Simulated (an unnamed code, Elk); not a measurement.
Core levels against volume in CaF₂

```yaml
crystal:
  lattice:
    - [0.00000, 2.73125, 2.73125]
    - [2.73125, 0.00000, 2.73125]
    - [2.73125, 2.73125, 0.00000]
  atoms:
    - { symbol: Ca, position: [0.00000, 0.00000, 0.00000] }
    - { symbol: F, position: [0.25000, 0.25000, 0.25000] }
    - { symbol: F, position: [0.75000, 0.75000, 0.75000] }
```

Atoms are numbered in the order listed.

The cell is COD entry 5000222, as deposited and not checked against the literature; nothing was relaxed.

Computed with DFT, PBE, all-electron APW+lo, Dirac cores, scalar-relativistic bands (Elk 11.2.3 with local patches).

The runs use a Γ-centred 8×8×8 k mesh, Fermi–Dirac smearing of 0.0272 eV, R·Kmax = 8 on the mean sphere radius, lmax = 10, no spin polarisation; local orbitals for empty d or f shells were added to the species files; the unnamed code's LAPW agrees with Elk's plain run of this crystal within 0.15 eV in the gap (where the two part, Elk's levels and gaps are left out).

The cell is scaled evenly. Fractional coordinates are held (clamped ions).

Sphere radii are held at Ca 2.24, F 1.86 bohr; cores are solved by the Dirac equation on point nuclei.

Only quantities that a quadratic follows smoothly over the whole series are listed; rougher ones are left out.

```csv
ln(V/Vcell),Ca 2p3/2 below the valence top (eV)
-0.0619,321.736
-0.0408,321.869
-0.0202,322.001
-0.0101,322.065
0.0000,322.129
0.0100,322.192
0.0198,322.255
0.0583,322.498
```

(1) Fit the series: how does the valence top move against each core level?

(2) One run, at ln(V/Vcell) = 0.0392, is withheld. Predict its row.

Results:

(1) Least-squares fits y = p0 + p1 x + p2 x² to the rows give Ca 2p3/2 below the valence top (eV): p1 = 6.34, p2 = -0.19. Were the core levels fixed on an absolute scale, p1 would be the deformation potential of the valence top; they shift too, and differently on each atom.

(2) The fits give 322.377; the run gave 322.377.

Wall time with 3 atoms in the input: unnamed code, 16 s, on one thread of Arm Neoverse. Time covers all that its run computed. The hosts were shared with other jobs. The unnamed code was a development build.
